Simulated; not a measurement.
# GeP: single points about a listed cell

A set of self-consistent runs on GeP under moves of single atoms, further strains and shifts, distortions that keep the symmetry, to map its energy surface near the listed cell.

Method: DFT PBE, scalar-relativistic, plane waves, PAW.

1 further run of the same task is left out (set aside as unsound or not needed).

### Step 1. Starting point

The structure is tetragonal, space group I4mm (No. 107). The conventional cell has a = 3.544 Å, b = 3.544 Å, c = 5.581 Å, α = 90.00°, β = 90.00°, γ = 90.00°. Ge (site symmetry 4mm) is surrounded by 5 P at 2.38 to 2.54 Å. P (site symmetry 4mm) is surrounded by 5 Ge at 2.38 to 2.54 Å.

Coordinates:

```cif
data_structure
_symmetry_space_group_name_H-M 'P 1'
_symmetry_Int_Tables_number 1
_cell_length_a 3.7506
_cell_length_b 3.7506
_cell_length_c 3.7506
_cell_angle_alpha 123.612
_cell_angle_beta 123.612
_cell_angle_gamma 83.850
_cell_volume 35.05
loop_
_atom_site_label
_atom_site_type_symbol
_atom_site_fract_x
_atom_site_fract_y
_atom_site_fract_z
_atom_site_occupancy
Ge1 Ge 0.00000 0.00000 0.00000 1
P1 P 0.42700 0.42700 0.00000 1
```

The structure comes from the Crystallography Open Database.

### Step 2. A change within a subgroup

The change: strain xx, yy, zz, yz, xz, xy = +4.0, +2.3, +2.6, +0.0, +0.0, -0.8 %; atoms moved by 0.03 Å root mean square, at most 0.03 Å.

Input file input.yaml:

```yaml
crystal:
  lattice:
    - [-1.85753444, 1.82838504, 2.86377853]
    - [1.85753444, -1.82838504, 2.86377853]
    - [1.8275522, 1.7984028, -2.86377853]
  atoms:
    - { symbol: Ge, position: [0.0053753808, 0.0053753808, 0.0] }
    - { symbol: P, position: [0.4216246192, 0.4216246192, 0.0] }
basis:
  ecutwfc: 420
kpoints:
  mp_grid: { grid: [14, 14, 14] }
hamiltonian:
  xc: pbe
scf:
  occupations: { method: gaussian, width: 0.1 }
output:
  forces: true
  stress: true
  eigenvalues: true
  populations: true
```

Run with:

```console
> dft run input.yaml --threads 1 --pin off --max-ram 1331MiB --backend cpu --events-out ev --progress --plain --runs-dir out
```

### Step 3. A change within the space group

Input file input.yaml:

```yaml
crystal:
  lattice:
    - [-1.74226584, 1.74226584, 2.99482041]
    - [1.74226584, -1.74226584, 2.99482041]
    - [1.74226584, 1.74226584, -2.99482041]
  atoms:
    - { symbol: Ge, position: [-0.0268769038, -0.0268769038, 0.0] }
    - { symbol: P, position: [0.4538769038, 0.4538769038, 0.0] }
basis:
  ecutwfc: 420
kpoints:
  mp_grid: { grid: [16, 16, 16] }
hamiltonian:
  xc: pbe
scf:
  occupations: { method: gaussian, width: 0.1 }
output:
  forces: true
  stress: true
  eigenvalues: true
```

### Step 4. A single atom displaced

Input file input.yaml:

```yaml
crystal:
  lattice:
    - [-1.772, 1.772, 2.7905]
    - [1.772, -1.772, 2.7905]
    - [1.772, 1.772, -2.7905]
  atoms:
    - { symbol: Ge, position: [0.0262834718, -0.0138378601, -0.0221360045] }
    - { symbol: P, position: [0.427, 0.427, 0.0] }
basis:
  ecutwfc: 420
kpoints:
  mp_grid: { grid: [14, 14, 14] }
hamiltonian:
  xc: pbe
scf:
  occupations: { method: gaussian, width: 0.1 }
output:
  forces: true
  stress: true
  eigenvalues: true
```

Q: Predict the outcome of this session. Wanted: for each run, case; energy; pressure; largest force.

**Answer**, as computed:

```
step                             case  energy (meV/atom)  pressure (GPa)  largest force (eV/Å)  gap on the mesh (eV)
   2       a change within a subgroup               +0.0            -3.2                  0.27                  0.00
   3  a change within the space group            +168.3*             2.2                  0.63                  0.00
   4          a single atom displaced              +21.9             5.2                  1.04                  0.00
```

Energies are counted from step 2, with the smearing taken to zero; a star marks another k mesh, which can shift energies by itself, so starred rows don't rank against the others. A gap of 0.00 means none on the mesh at this level.

Among the distorted cells of the listed formula and level the largest force, 1.04 eV/Å, comes in step 4, shared by 2 atoms. The distorted cells of the listed formula and level show no gap on the mesh.

Timing: 3 timed runs behind this (PBE single point; inputs of 2 atoms) took 8 to 30 s of wall time each, on one thread (processor not recorded). The program was a development build.
